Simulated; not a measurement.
A plane-wave DFT run (scalar-relativistic PAW potentials unless the input names others): input and command.

```yaml
crystal:
  lattice:
    - [1.8709186329, 1.0801753763, 4.4999912693]
    - [-1.8709186329, 1.0801753763, 4.4999912693]
    - [0.0, -2.1603507527, 4.4999912693]
  atoms:
    - { symbol: In, position: [0.5, 0.5, 0.5] }
    - { symbol: Hg, position: [0.0, 0.0, 0.0] }
basis:
  ecutwfc: 420
kpoints:
  mp_grid: { grid: [1, 1, 1] }
hamiltonian:
  xc: pbe
scf:
  occupations: { method: gaussian, width: 0.1 }
  max_iter: 75
output:
  forces: true
  eigenvalues: true
  stress: true
```

```bash
dft run input.yaml --threads 1 --pin off --max-ram 2560MiB --backend cpu --events-out ev --progress --plain --runs-dir out
```

Abridged log:
```
Pseudopotentials: kind: paw
Pseudopotential: In, paw, valence charge 13, recommended cutoff 420 eV (normal)
Pseudopotential: Hg, paw, valence charge 20, recommended cutoff 420 eV (normal)
Functional definition: PBE
Crystal: 2 atoms, lattice volume = 54.565 Å³
Basis set: ecut = 420 eV, 1089 PW (Γ), exchange–correlation on 72×72×72 points (8 copies of the dense FFT grid, shifted against one another)
Bands: 21, of which v1, the nominal top of the filled ones, is band 17 counted from 1 (16 counted from 0)
Symmetry: 12 space group operations
Space group: R-3m (ITA 166), of the structure as read, at distance tolerance 3.8e-5 Å
k-points: 1
Initial density: superposition of atomic densities (neutral atoms: chi_scale 0, normalization atom), corrected by the library's trained network
Initial wavefunctions: pseudopotential atomic-orbital guess
Functional: x = pbe(κ = 0.804, μ = 0.21951497), c = pbe(β = 0.06672455)
SCF iter   1: F=—  HF=-19411.607626 eV  |F-HF|=—  |Δ(HF+E_count)|=         —  Δρ=1.82e-2  dr2=2.14e-1  ethr=1.77e-3  ⟨swp⟩=5.0  Hψ=86  notcnv=0
SCF iter   2: F=—  HF=-19411.545989 eV  |F-HF|=—  |Δ(HF+E_count)|=   6.16e-2  Δρ=8.67e-3  dr2=3.48e-2  ethr=6.49e-4  ⟨swp⟩=3.0  Hψ=37  notcnv=0
SCF iter   3: F=—  HF=-19411.541298 eV  |F-HF|=—  |Δ(HF+E_count)|=   4.69e-3  Δρ=1.37e-3  dr2=1.01e-3  ethr=1.05e-4  ⟨swp⟩=2.0  Hψ=30  notcnv=0
SCF iter   4: F=—  HF=-19411.541151 eV  |F-HF|=—  |Δ(HF+E_count)|=   1.47e-4  Δρ=5.61e-4  dr2=1.35e-4  ethr=3.05e-6  ⟨swp⟩=2.0  Hψ=34  notcnv=0
SCF iter   5: F=—  HF=-19411.541149 eV  |F-HF|=—  |Δ(HF+E_count)|=   1.72e-6  Δρ=1.86e-4  dr2=1.58e-5  ethr=4.08e-7  ⟨swp⟩=2.0  Hψ=32  notcnv=0
SCF iter   6: F=—  HF=-19411.541180 eV  |F-HF|=—  |Δ(HF+E_count)|=   3.09e-5  Δρ=3.45e-5  dr2=3.34e-7  ethr=4.79e-8  ⟨swp⟩=2.0  Hψ=36  notcnv=0
SCF iter   7: F=-19411.541180 eV  HF=-19411.541180 eV  |F-HF|=9.92e-9  |Δ(HF+E_count)|=   1.94e-7  Δρ=6.38e-6  dr2=1.10e-8  ethr=3.03e-10  ⟨swp⟩=6.0  Hψ=99  notcnv=0
SCF 1 converged in 7 iterations: F = -19411.541180 eV  dr2 = 1.10e-8
SCF converged after 7 iterations
Free energy (F): -19411.541180 eV
Harris-Foulkes:  -19411.541180 eV  (|F-HF|=9.92e-9)
Internal energy: -19411.484761 eV  (E = F + TS)
E sigma→0 (E₀):  -19411.512971 eV
Entropy (-TS):   -0.056419 eV (-28.209 meV/atom)
Fermi energy:    11.287458 eV
--- Forces (eV/Å), atoms counted from 1 ---
  atom   1  In     0.00000000     0.00000000     0.00000000
  atom   2  Hg     0.00000000     0.00000000     0.00000000
--- Stress (GPa, compression-positive) ---
      -51.565737       0.000000       0.000000
        0.000000     -51.565737       0.000000
        0.000000       0.000000      80.110036
  P = ⅓ Tr σ = -7.6738 GPa (-76.738 kbar)
```

What is wrong with this input?

The fault is one k-point for a small cell (kpoints.mp_grid.grid: [18, 18, 18] → [1, 1, 1], the first being the value of the sound run). Setting it back cures it. The run converged all the same, with an energy at zero smearing 98.77 meV/atom below the reference's, pressure -7.67 GPa, largest force 0.000 eV/Å, no gap on the mesh, so convergence alone doesn't show that an input is right. A reference run on usual settings, whose relaxation ended at this geometry, converged, and the end of its own relaxation has pressure 0.02 GPa, largest force 0.000 eV/Å, no gap on the mesh.

It took 0.72 s on 1 thread of Arm Neoverse V1, on a shared host, peak memory 0.29 GiB.